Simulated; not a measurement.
**Straining VRu**

Method: DFT PBE, scalar-relativistic, plane waves, PAW. Run with 420 eV cutoff, 14×14×14 k-mesh, Gaussian smearing of 0.10 eV, no spin polarisation.

The relaxed crystal:

```
CELL_PARAMETERS angstrom
3.00476 0.00000 0.00000
0.00000 3.00476 0.00000
0.00000 0.00000 3.00476
ATOMIC_POSITIONS crystal
V 0.50000 0.50000 0.50000
Ru 0.00000 0.00000 0.00000
```

Deformation: c alone is stretched, the rest of the cell is held and the atoms relax, all within the symmetry that the strain leaves. Energies are extrapolated to zero smearing.

```
strain (%)  ΔE (meV/atom) a (Å) b (Å) c (Å)
      -3.0           12.9  3.005  3.005  2.915
      -2.0            5.5  3.005  3.005  2.945
      -1.0            1.3  3.005  3.005  2.975
      +0.0            0.0  3.005  3.005  3.005
      +1.0            1.4  3.005  3.005  3.035
      +2.0            5.3  3.005  3.005  3.065
      +3.0           11.3  3.005  3.005  3.095
```

Task: What stiffness (1/V) d²E/dε² at zero strain does a cubic fit over all points give?

Result: A cubic fit gives (1/V) d²E/dε² = 318 GPa at zero strain (the elastic constant along c at held a and b).

Run times: 7 of the runs behind this (PBE single point; inputs of 2 atoms) needed 3.2 to 9.9 s of wall time each (median 7.4 s), on one thread (processor not recorded). The program was a development build.
